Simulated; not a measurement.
Input and command of a calculation (plane waves; scalar-relativistic PAW potentials unless the input names others):

```yaml
crystal:
  lattice:
    - [1.344955917, 0.7223354983, 3.3729344033]
    - [-1.344955917, 0.7223354983, 3.3729344033]
    - [0.0, -1.4446709967, 3.3729344033]
  atoms:
    - { symbol: B, position: [0.9996712, 0.9996712, 0.9996712] }
    - { symbol: "N", position: [0.3327618, 0.3327618, 0.3327618] }
basis:
  ecutwfc: 420
kpoints:
  mp_grid: { grid: [12, 12, 12] }
hamiltonian:
  xc: lda
scf:
  occupations: { method: gaussian, width: 0.05 }
  max_iter: 5
output:
  forces: true
  eigenvalues: true
  stress: true
```

```bash
dft run input.yaml --threads 1 --pin off --max-ram 2560MiB --backend cpu --events-out ev --progress --plain --runs-dir out
```

Abridged log:
```
Pseudopotentials: kind: paw
Pseudopotential: B, paw, valence charge 3, recommended cutoff 420 eV (normal)
Pseudopotential: N, paw, valence charge 5, recommended cutoff 420 eV (normal)
Functional definition: SPW92
Crystal: 2 atoms, lattice volume = 19.661 Å³
Basis set: ecut = 420 eV, 391 PW (Γ), FFT grids on a1−a3, a2−a3, a3
Bands: 8, of which v1, the nominal top of the filled ones, is band 4 counted from 1 (3 counted from 0)
Symmetry: 2 space group operations
Space group: Cm (ITA 8), of the structure as read, at distance tolerance 2.7e-5 Å
k-points: 476 of 1728 (time reversal used)
Initial density: superposition of atomic densities (neutral atoms: chi_scale 0, normalization atom), corrected by the library's trained network
Initial wavefunctions: pseudopotential atomic-orbital guess
Functional: x = slater, c = lda
SCF iter   1: F=—  HF=-526.052491 eV  |F-HF|=—  |Δ(HF+E_count)|=         —  Δρ=9.55e-3  dr2=1.65e-2  ethr=1.77e-3  ⟨swp⟩=4.0  Hψ=24757  notcnv=0
SCF iter   2: F=—  HF=-526.049144 eV  |F-HF|=—  |Δ(HF+E_count)|=   3.35e-3  Δρ=4.89e-3  dr2=2.66e-3  ethr=2.06e-4  ⟨swp⟩=2.3  Hψ=9855  notcnv=0
SCF iter   3: F=—  HF=-526.048389 eV  |F-HF|=—  |Δ(HF+E_count)|=   7.55e-4  Δρ=1.71e-3  dr2=2.69e-4  ethr=3.32e-5  ⟨swp⟩=2.9  Hψ=25393  notcnv=0
SCF iter   4: F=—  HF=-526.048321 eV  |F-HF|=—  |Δ(HF+E_count)|=   6.77e-5  Δρ=2.03e-4  dr2=4.21e-6  ethr=3.37e-6  ⟨swp⟩=2.0  Hψ=20944  notcnv=0
SCF iter   5: F=-526.048321 eV  HF=-526.048321 eV  |F-HF|=1.20e-9  |Δ(HF+E_count)|=   7.04e-7  Δρ=2.62e-5  dr2=5.62e-8  ethr=1.25e-9  ⟨swp⟩=3.9  Hψ=14215  notcnv=0
SCF 1 converged in 5 iterations: F = -526.048321 eV  dr2 = 5.62e-8
SCF converged after 5 iterations
Free energy (F): -526.048321 eV
Harris-Foulkes:  -526.048321 eV  (|F-HF|=1.20e-9)
Internal energy: -526.048321 eV  (E = F + TS)
E sigma→0 (E₀):  -526.048321 eV
Fermi energy:    5.645635 eV
--- Forces (eV/Å), atoms counted from 1 ---
  atom   1  B      0.00000000    -0.46774886     0.00616507
  atom   2  N      0.00000000     0.46776126    -0.00616773
--- Stress (GPa, compression-positive) ---
      -58.132622       0.000000       0.000000
        0.000000     -15.186149      -0.191867
        0.000000      -0.191867      -0.978059
  P = ⅓ Tr σ = -24.7656 GPa (-247.656 kbar)
```

One setting here is unusual or wrong in general: too few SCF iterations (scf.max_iter: not typed → 5). For this cell it did little harm to the result: the run converged in 5 SCF iterations (reference: 6) with an energy at zero smearing within 0.01 meV/atom of the reference's, pressure -24.77 GPa, largest force 0.468 eV/Å, gap on the mesh 3.72 eV. A reference run from the same start on usual settings converged with pressure -24.77 GPa, largest force 0.468 eV/Å, gap on the mesh 3.72 eV.

Time: 20 s on 1 thread of Intel(R) Xeon(R) Processor @ 2.50GHz (Skylake/Cascade Lake), with other jobs on the host, peak memory 0.4 GiB.